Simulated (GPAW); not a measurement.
# CdS (Greenockite) (P6_3mc) in GPAW: a series of runs

Aim: see how the results for CdS (Greenockite) move with the level of theory and the settings. Levels: GLLB-SC, LDA. Tasks: dielectric tensor, G0W0 quasiparticle levels.

Program: GPAW 26.7.0. These are calculated values, not measurements. Logs are shortened: lines on timing, memory, paths and dates and some standing lists are left out, and cuts for length are marked. The log counts tension as positive stress, the text compression.

## 1. The crystal as given

The structure is hexagonal, space group P6_3mc (No. 186). Conventional cell: a = 4.150 Å, b = 4.150 Å, c = 6.737 Å, α = 90.00°, β = 90.00°, γ = 120.00°. Cd (site symmetry 3m) is surrounded by 4 S at 2.53 to 2.54 Å. S (site symmetry 3m) is surrounded by 4 Cd at 2.53 to 2.54 Å.

## 2. Dielectric tensor, GLLB-SC

Input file run.py:

```python
import numpy as np
from ase.dft.bandgap import bandgap
from ase.io import read, write
from gpaw import GPAW, PW
from gpaw.response.df import DielectricFunction

atoms = read('CdS.xyz')

calc = GPAW(mode=PW(450),
            xc='GLLBSC',
            kpts={'size': (6, 6, 3), 'gamma': True},
            occupations={'name': 'fermi-dirac', 'width': 0.001},
            nbands=31,
            convergence={'density': 1e-06},
            maxiter=150,
            txt='gpaw.txt')
atoms.calc = calc
energy = atoms.get_potential_energy()
calc.write('gs.gpw')
write('result.traj', atoms)
print('Fermi level:', round(calc.get_fermi_level(), 4), 'eV')
print(f'Gap: {bandgap(calc)[0]:.4f} eV, direct: {bandgap(calc, direct=True)[0]:.4f} eV')

for size in [(9, 9, 5)]:
    name = 'x'.join(str(n) for n in size)
    dense = calc.fixed_density(kpts={'size': size, 'gamma': True},
                               nbands=64, convergence={'bands': 58, 'eigenstates': 1e-7},
                               update_fermi_level=True, txt=f'dense-{name}.txt')
    dense.write(f'{name}.gpw', mode='all')
    df = DielectricFunction(f'{name}.gpw', frequencies=np.array([0.0]), hilbert=False, eta=0.001,
                            ecut=80, nbands=58, intraband=False, txt=f'df-{name}.txt')
    for xc in ['RPA']:
        for direction in ['x', 'y', 'z', [0, 1, 1], [1, 0, 1], [1, 1, 0]]:
            e0, e = df.get_macroscopic_dielectric_constant(xc=xc, direction=direction)
            print(f'{name} {xc} {direction}: {e0:.4f} without, {e:.4f} with local fields')
```

Input file CdS.xyz:

```xyz
4
Lattice="4.1500000000 0.0000000000 0.0000000000 -2.0750000000 3.5940054257 0.0000000000 0.0000000000 0.0000000000 6.7370000000" Properties=species:S:1:pos:R:3 pbc="T T T"
Cd     2.0750000002      1.1980018084      3.3685000000
Cd    -0.0000000002      2.3960036173      0.0000000000
S      2.0750000002      1.1980018084      5.8948750000
S     -0.0000000002      2.3960036173      2.5263750000
```

Potentials or basis: the program's PAW data sets (release 1.2.1) made for this functional, pw.

Launch:

```sh
> OMP_NUM_THREADS=1 python run.py
```

gpaw.txt:

```text
___ ___ ___ _ _ _
 |   |   |_  | | | |
 | | | | | . | | | |
 |__ |  _|___|_____|  26.7.0
 |___|_|

Input parameters:
  convergence: {density: 1e-06}
  kpts: {gamma: True,
         size: (6, 6, 3)}
  maxiter: 150
  mode: {ecut: 450.00000000000006,
         name: pw}
  nbands: 31
  occupations: {name: fermi-dirac,
                width: 0.001}
  xc: GLLBSC

System changes: positions, numbers, cell, pbc, initial_charges, initial_magmoms

Initialize ...

species:
  Cd:
    name:    Cadmium
    Z:       48.0
    valence: 12
    core:    36
    charge:  0.0  # [|e|]
    compensation charges:
      type: gauss
      rc: 0.38  # [Å]
      lmax: 2
    cutoffs:
      filter: 2.12  # [Å]
      core: 2.62  # [Å]
    projectors
    | kind |    occ | energy [eV] | rcut [Å] |
    |------|--------|-------------|----------|
    |   5s |  2.000 |      -8.047 |    1.191 |
    |   5p |  0.000 |      -3.235 |    1.228 |
    |   4d | 10.000 |     -14.478 |    1.164 |
    |    s |        |      19.165 |    1.191 |
    |    p |        |      23.976 |    1.228 |
    |    d |        |      12.733 |    1.164 |

    Using partial waves for Cd as LCAO basis

  S:
    name:    Sulfur
    Z:       16.0
    valence: 6
    core:    10
    charge:  0.0  # [|e|]
    compensation charges:
      type: gauss
      rc: 0.24  # [Å]
      lmax: 2
    cutoffs:
      filter: 1.77  # [Å]
      core: 1.66  # [Å]
    projectors
    | kind |    occ | energy [eV] | rcut [Å] |
    |------|--------|-------------|----------|
    |   3s |  2.000 |     -20.260 |    0.974 |
    |   3p |  4.000 |     -10.120 |    0.979 |
    |    s |        |       6.952 |    0.974 |
    |    p |        |      17.091 |    0.979 |
    |    d |        |       0.000 |    0.900 |

    Using partial waves for S as LCAO basis

Reference energy: -325883.514532  # eV

Spin-paired calculation

Convergence criteria:
 Maximum [total energy] change in last 3 cyles: 0.0005 eV / valence electron
 Maximum integral of absolute [dens]ity change: 1e-06 electrons / valence electron
 Maximum integral of absolute [eigenst]ate change: 4e-08 eV^2 / valence electron
 Maximum number of scf [iter]ations: 150
 (Square brackets indicate name in SCF output, whereas a 'c' in
 the SCF output indicates the quantity has converged.)

Symmetries present (total): 6

  ( 1  1  0)  ( 1  0  0)  ( 0  1  0)  ( 0 -1  0)  (-1  0  0)  (-1 -1  0)
  ( 0 -1  0)  ( 0  1  0)  (-1 -1  0)  (-1  0  0)  ( 1  1  0)  ( 1  0  0)
  ( 0  0  1)  ( 0  0  1)  ( 0  0  1)  ( 0  0  1)  ( 0  0  1)  ( 0  0  1)

108 k-points: 6 x 6 x 3 Monkhorst-Pack grid + [1/12,1/12,0.000000]
17 k-points in the irreducible part of the Brillouin zone
       k-points in crystal coordinates                weights
   0:     0.00000000    0.00000000    0.00000000          1/108
   1:     0.00000000    0.00000000    0.33333333          2/108
   2:     0.16666667    0.00000000   -0.33333333          6/108
   3:     0.16666667    0.00000000    0.00000000          6/108
   4:     0.16666667    0.00000000    0.33333333          6/108
   5:     0.33333333   -0.16666667    0.00000000          6/108
   6:     0.33333333   -0.16666667    0.33333333         12/108
   7:     0.33333333    0.00000000   -0.33333333          6/108
   8:     0.33333333    0.00000000    0.00000000          6/108
   9:     0.33333333    0.00000000    0.33333333          6/108
          ...
  16:     0.50000000    0.50000000    0.33333333          6/108

Wave functions: Plane wave expansion
  Cutoff energy: 450.000 eV
  Number of coefficients (min, max): 2159, 2190
  Pulay-stress correction: 0.000000 eV/Ang^3 (de/decut=0.000000)
  Using FFTW library
  ScaLapack parameters: grid=1x1, blocksize=None
  Wavefunction extrapolation:
    Improved wavefunction reuse through dual PAW basis

Occupation numbers: Fermi-Dirac:
  width: 0.0010  # eV

Eigensolver
   Davidson(niter=2)

Densities:
  Coarse grid: 21*21*35 grid
  Fine grid: 42*42*70 grid
  Total Charge: 0.000000

Density mixing:
  Method: separate
  Backend: msr1
  Linear mixing parameter: 0.05
  old densities: 10
  Width of damping distribution: 1.1
  Damping of long wavelength oscillations: 20

Hamiltonian:
  XC and Coulomb potentials evaluated on a 42*42*70 grid
  Using the GLLBSC Exchange-Correlation functional
  External potential:
    NoExternalPotential

XC parameters: GLLBSC functional being used consists of
  -----------------------------------------------------------------------
  | Weight | Module     | Description                                   |
  -----------------------------------------------------------------------
  |  1.000 | SCREENING  | GGA_X_PBE_SOL with 2 nearest neighbor stencil |
  |  1.000 | RESPONSE   | eps=0.0500 eV                                 |
  |  1.000 | XC         | GGA_C_PBE_SOL with 2 nearest neighbor stencil |
  -----------------------------------------------------------------------

Number of atoms: 4
Number of atomic orbitals: 26
Number of bands in calculation: 31
Number of valence electrons: 36
Bands to converge: occupied

... initialized

Initializing position-dependent things.

Density initialized from atomic densities
Creating initial wave functions:
  26 bands from LCAO basis set
  5 bands from random numbers

            S

            Cd
        S

        Cd

Atomic positions and initial magnetic moments

Positions:
   0 Cd     2.075000    1.198002    3.368500    ( 0.0000,  0.0000,  0.0000)
   1 Cd    -0.000000    2.396004    0.000000    ( 0.0000,  0.0000,  0.0000)
   2 S      2.075000    1.198002    5.894875    ( 0.0000,  0.0000,  0.0000)
   3 S     -0.000000    2.396004    2.526375    ( 0.0000,  0.0000,  0.0000)

Unit cell:
           periodic     x           y           z      points  spacing
  1. axis:    yes    4.150000    0.000000    0.000000    21     0.1711
  2. axis:    yes   -2.075000    3.594005    0.000000    21     0.1711
  3. axis:    yes    0.000000    0.000000    6.737000    35     0.1925

  Lengths:   4.150000   4.150000   6.737000
  Angles:   90.000000  90.000000 120.000000

Effective grid spacing dv^(1/3) = 0.1867

iter:   1   -15.587844
iter:   2   -15.175556   -1.01  -1.11
iter:   3   -15.142858   -0.92  -1.08
iter:   4   -14.419575   -1.57  -1.14
iter:   5   -13.661287   -1.54  -1.15
iter:   6   -13.782156   -2.16  -1.60
iter:   7   -13.598764   -1.69  -1.53
iter:   8   -13.653834   -2.94  -2.37
iter:   9   -13.620496   -3.93  -2.47
iter:  10   -13.607134   -4.51  -2.61
iter:  11   -13.618730c  -3.84  -2.54
iter:  12   -13.627728   -5.19  -2.76
iter:  13   -13.633174c  -5.37  -3.10
iter:  14   -13.632645c  -6.24  -3.90
iter:  15   -13.631385c  -6.84  -4.14
iter:  16   -13.631965c  -7.42c -4.27
iter:  17   -13.631982c  -8.17c -5.26
iter:  18   -13.631899c  -8.76c -5.18
iter:  19   -13.631829c  -9.55c -5.55
iter:  20   -13.631854c -10.47c -5.50
iter:  21   -13.631855c -10.97c -6.35c

Converged after 21 iterations.

Dipole moment: (0.000004, -0.000002, 2.952957) |e|*Ang

Energy contributions relative to reference atoms: (reference = -325883.514532)

Kinetic:        +95.654226
Potential:      -87.463563
External:        +0.000000
XC:             -22.369648
Entropy (-ST):   -0.000000
Local:           +0.547129
SIC:             +0.000000
--------------------------
Free energy:    -13.631855
Extrapolated:   -13.631855

GLLBSC response reference energy: 1.92898 eV (from HOMO)

Showing only first 2 kpts
 Kpt  Band  Eigenvalues  Occupancy
  0    16      1.92897    2.00000
  0    17      1.92897    2.00000
  0    18      3.61867    0.00000
  0    19      5.09820    0.00000

  1    16      1.74073    2.00000
  1    17      1.74073    2.00000
  1    18      4.74945    0.00000
  1    19      5.21290    0.00000

Fermi level: 2.97894

Gap: 1.690 eV
Transition (v -> c):
  (s=0, k=0, n=17, [0.00, 0.00, 0.00]) -> (s=0, k=0, n=18, [0.00, 0.00, 0.00])
No difference between direct/indirect transitions
Writing to gs.gpw (mode='')
```

Wall time 2.8 min (1 thread of AMD EPYC 7B13 (Zen 3), shared host); peak memory 0.47 GiB.

Results:

```
Band gap on the k mesh, Kohn-Sham part alone : 1.69 eV, direct
Electronic dielectric tensor (diagonal)      : 4.88, 4.88, 4.96
```

Electronic dielectric tensor:
```
4.88 0.00 0.00
0.00 4.88 0.00
0.00 0.00 4.96
```

Caveat: a model potential gives levels but no total energy; the long-wavelength limit can be off by several per cent where d states take part; response on these states lacks terms of the Hamiltonian; an odd mesh through Γ misses points on the zone boundary, where band edges often lie.

## 3. G0W0 quasiparticle levels, LDA

This run uses another cell than the first one, of 23.61 Å³/atom, 0.940 times its volume.

Input file run.py:

```python
import json
import numpy as np
from ase.dft.bandgap import bandgap
from ase.io import read, write
from gpaw import GPAW, PW
from gpaw.response.g0w0 import G0W0

atoms = read('CdS.xyz')

calc = GPAW(mode=PW(500),
            xc='LDA',
            kpts={'size': (2, 2, 1), 'gamma': True},
            occupations={'name': 'fermi-dirac', 'width': 0.001},
            nbands=31,
            convergence={'density': 1e-06},
            maxiter=150,
            txt='gpaw.txt')
atoms.calc = calc
energy = atoms.get_potential_energy()
calc.write('gs.gpw')
write('result.traj', atoms)
print(f'Energy: {energy:.6f} eV')
print('Fermi level:', round(calc.get_fermi_level(), 4), 'eV')
print(f'Gap: {bandgap(calc)[0]:.4f} eV, direct: {bandgap(calc, direct=True)[0]:.4f} eV')

calc.diagonalize_full_hamiltonian(nbands=232)
calc.write('full.gpw', mode='all')

ibz = calc.get_ibz_k_points()
gap, vbm, cbm = bandgap(calc, output=None)
gap, direct, _ = bandgap(calc, direct=True, output=None)
gamma = int(np.abs(ibz).sum(1).argmin())
kpts = sorted({gamma, vbm[1], cbm[1], direct[1]})
gw = G0W0(calc='full.gpw',
          filename='gw',
          ecut=104.2,
          ecut_extrapolation=True,
          relbands=(-2, 2),
          kpts=kpts,
          integrate_gamma='WS',
          ppa=True)
gw.calculate()
results = {mode: {key: np.asarray(r[key]).tolist() for key in ['f', 'eps', 'vxc', 'exx', 'sigma', 'Z', 'qp', 'sigma_eskn']}
           for mode, r in gw.all_results.items()}
json.dump({'kpts': ibz[kpts].tolist(), 'results': results}, open('gw.json', 'w'))
for mode, r in results.items():
    f, qp = np.array(r['f']), np.array(r['qp'])
    print(mode, 'quasiparticle energies (eV):')
    print(qp.round(3))
    print(mode, 'gap:', round(qp[f < 0.5].min() - qp[f > 0.5].max(), 4), 'eV')
```

Input file CdS.xyz:

```xyz
4
Lattice="4.0652823512 0.0000000000 0.0000000000 -2.0326411756 3.5206377897 0.0000000000 0.0000000000 0.0000000000 6.5994716144" Properties=species:S:1:pos:R:3 pbc="T T T"
Cd     2.0326411758      1.1735459298      3.2997358072
Cd    -0.0000000002      2.3470918599      0.0000000000
S      2.0326411758      1.1735459298      5.7745376626
S     -0.0000000002      2.3470918599      2.4748018554
```

Potentials or basis: the program's PAW data sets (release 1.2.1) made for this functional, pw.

Launch:

```sh
> OMP_NUM_THREADS=1 python run.py
```

gpaw.txt:

```text
__  _  _
 | _ |_)|_||  |
 |__||  | ||/\| - 26.7.0

Input parameters:
  mode=PW(ecut=500.0),
  convergence={'density': 1e-06},
  kpts=MonkhorstPack(size=(2, 2, 1), gamma=True),
  maxiter=150,
  nbands=31,
  occupations=Occupations(name='fermi-dirac', width=0.001),
  xc=XC(name='LDA')

Diagonalizing LCAO Hamiltonian
Converting LCAO to pw mode

            S

            Cd
        S

        Cd

Atoms  # Å, Bohr magnetons
|   | symbol |         x |        y |        z |    initial magnetic moments |
|---|--------|-----------|----------|----------|-----------------------------|
| 0 |     Cd |  2.032641 | 1.173546 | 3.299736 | ( 0.0000,  0.0000,  0.0000) |
| 1 |     Cd | -0.000000 | 2.347092 | 0.000000 | ( 0.0000,  0.0000,  0.0000) |
| 2 |      S |  2.032641 | 1.173546 | 5.774538 | ( 0.0000,  0.0000,  0.0000) |
| 3 |      S | -0.000000 | 2.347092 | 2.474802 | ( 0.0000,  0.0000,  0.0000) |

Unit cell  # Å
| periodic |         x |        y |        z |  lengths |     angles |
|----------|-----------|----------|----------|----------|------------|
|      yes |  4.065282 | 0.000000 | 0.000000 | 4.065282 |  90.000000 |
|      yes | -2.032641 | 3.520638 | 0.000000 | 4.065282 |  90.000000 |
|      yes |  0.000000 | 0.000000 | 6.599472 | 6.599472 | 120.000000 |

Number of symmetries: 6
Symmetry operations  # r_c * U_cc + t_c -> r_c
|   | kind |            matrix            |
|---|------|------------------------------|
| 0 |  σ   |  1, 1, 0,  0,-1, 0,  0, 0, 1 |
| 1 |  E   |  1, 0, 0,  0, 1, 0,  0, 0, 1 |
| 2 |  C3  |  0, 1, 0, -1,-1, 0,  0, 0, 1 |
| 3 |  σ   |  0,-1, 0, -1, 0, 0,  0, 0, 1 |
| 4 |  σ   | -1, 0, 0,  1, 1, 0,  0, 0, 1 |
| 5 |  C3  | -1,-1, 0,  1, 0, 0,  0, 0, 1 |

BZ-sampling:
  Number of BZ points: 4
  Number of IBZ points: 2

  Monkhorst-Pack size: [2, 2, 1]
  Monkhorst-Pack shift: [0.25, 0.25, 0.0]

K-points  # in reciprocal-cell coordinates
|   |                                coordinates |     weight |
|---|--------------------------------------------|------------|
| 0 | (  0.00000000,   0.00000000,   0.00000000) | 0.25000000 |
| 1 | (  0.50000000,   0.50000000,   0.00000000) | 0.75000000 |

Plane wave coefficients: 2388
Cutoff: 500.0 eV

Spin-components: 1 (collinear spins)
Bands:           31
Projectors:      22
Spin-degeneracy: 2
Datatype:        complex128

Parallelization:
  kpt:    1
  domain: 1
  band:   1

Density:
  Valence electrons: 36.0
  Components: 1
  Grid points: [21 21 35]
  Charge: 0.0  # |e|

Potential:
  Grid points: [21 21 35]

species:
  Cd:
    name:    Cadmium
    Z:       48.0
    valence: 12
    core:    36
    charge:  0.0  # [|e|]
    compensation charges:
      type: gauss
      rc: 0.38  # [Å]
      lmax: 2
    cutoffs:
      filter: 2.12  # [Å]
      core: 2.62  # [Å]
    projectors
    | kind |    occ | energy [eV] | rcut [Å] |
    |------|--------|-------------|----------|
    |   5s |  2.000 |      -5.950 |    1.191 |
    |   5p |  0.000 |      -1.328 |    1.228 |
    |   4d | 10.000 |     -11.904 |    1.164 |
    |    s |        |      21.261 |    1.191 |
    |    p |        |      25.883 |    1.228 |
    |    d |        |      15.307 |    1.164 |

    Using partial waves for Cd as LCAO basis

  S:
    name:    Sulfur
    Z:       16.0
    valence: 6
    core:    10
    charge:  0.0  # [|e|]
    compensation charges:
      type: gauss
      rc: 0.24  # [Å]
      lmax: 2
    cutoffs:
      filter: 1.77  # [Å]
      core: 1.66  # [Å]
    projectors
    | kind |    occ | energy [eV] | rcut [Å] |
    |------|--------|-------------|----------|
    |   3s |  2.000 |     -17.278 |    0.974 |
    |   3p |  4.000 |      -7.106 |    0.979 |
    |    s |        |       9.933 |    0.974 |
    |    p |        |      20.105 |    0.979 |
    |    d |        |       0.000 |    0.900 |

    Using partial waves for S as LCAO basis

Reference energy: -325721.101191  # eV

eigensolver:
  PPCG
  Converge bands: occupied
  niter=2

density mixing:
  MSR1-Mixer
  Pratt-step length: 0.05
  Maximum mixing coefficient: 0.75
  Old densities: 10
  SVD Regularization: 0.005
  Good broyden scale: 1.0
  Trust region scale: 1.0
  Backstep threshold: 4.0
  History deletion threshold: 6.0
  Fourier metric: weight=20.0, sigma=0.015

occupation numbers:
  Fermi-Dirac:
    width: 0.0010  # eV

poisson solver:
  ecut: 4000.0  # eV

xc functional:
  name: None

convergence criteria:
- Maximum integral of absolute [dens]ity change: 1e-06 electrons / valence electron
- Maximum [total energy] change in last 3 cyles: 0.0005 eV / valence electron
- Maximum integral of absolute [eigenst]ate change: 4e-08 eV^2 / valence electron
maximum number of iterations: 150

SCF iterations
|iter     | |      energy | eigst |  dens |
|---------|-|-------------|-------|-------|
|iter:   1| |  -15.585873 | -0.32 |       |
|iter:   2| |  -15.334748 | -2.06 | -1.11 |
|iter:   3| |  -14.400614 | -1.33 | -1.15 |
|iter:   4| |  -14.384333 | -3.21 | -1.70 |
|iter:   5| |  -14.381131 | -3.59 | -2.16 |
|iter:   6| |  -14.381114c| -5.05 | -2.84 |
|iter:   7| |  -14.381118c| -6.12 | -3.52 |
|iter:   8| |  -14.381117c| -6.89 | -3.84 |
|iter:   9| |  -14.381117c| -7.63c| -4.92 |
|iter:  10| |  -14.381117c| -8.19c| -5.36 |
|iter:  11| |  -14.381117c| -8.72c| -5.66 |
|iter:  12| |  -14.381117c| -9.11c| -6.24c|

Converged in 12 steps
Energy contributions relative to reference atoms: (reference = -325721.101191)

Energy contributions:
  Kinetic:          37.028847
  Coulomb:         -31.417339
  Zero:              0.119960
  External:          0.000000
  Xc:              -20.112585
  Entropy:          -0.000000
  Spinorbit:         0.000000
  ----------------------------
  Free energy:     -14.381117
  Extrapolated:    -14.381117

dipole moment: (-0.000009, -0.000016, -18.519936)  # |e|*Ang

Fermi level: 4.074
Eigenvalues  # (at kpt = [0.000, 0.000, 0.000])
| band index |      eig [eV] | occ [0-2] |
|------------|---------------|-----------|
|          0 |        -8.682 |     2.000 |
|        ... |               |           |
|         10 |        -3.471 |     2.000 |
|         11 |        -3.074 |     2.000 |
|         12 |        -0.892 |     2.000 |
|         13 |         3.137 |     2.000 |
|         14 |         3.137 |     2.000 |
|         15 |         3.946 |     2.000 |
[... 8 lines left out ...]
|         24 |        11.319 |     0.000 |
|         25 |        11.569 |     0.000 |
|        ... |               |           |
|         30 |        15.360 |     0.000 |

Gap: 0.938 eV
Transition (v -> c):
  (s=0, k=0, n=17, [0.00, 0.00, 0.00]) -> (s=0, k=0, n=18, [0.00, 0.00, 0.00])
No difference between direct/indirect transitions
# Writing to gs.gpw (mode='')

Matrix size: 2388x2388
# Writing to full.gpw (mode='all')
```

Wall time 51 s (1 thread of Intel Xeon at 2.60GHz (Ice Lake), shared host); peak memory 0.67 GiB.

The run converged, but some of its settings lie outside the range that counts as converged, so its numbers aren't taken as properties of the crystal.

What came out:

| Property | Result |
| --- | --- |
| Free energy | -14.3811 eV |
| Band gap on the k mesh, mean-field level | 0.94 eV, direct |
| Quasiparticle gap | 1.80 eV |
| Least direct quasiparticle gap | 1.80 eV |

Caveat: the k mesh is coarse (spacing up to 0.95 Å⁻¹), so the values aren't converged; the quasiparticle gap is taken among the few k points that were corrected; the k mesh is too small for a converged quasiparticle gap; the long-wavelength limit can be off by several per cent where d states take part.

[end of part 1 of 2]
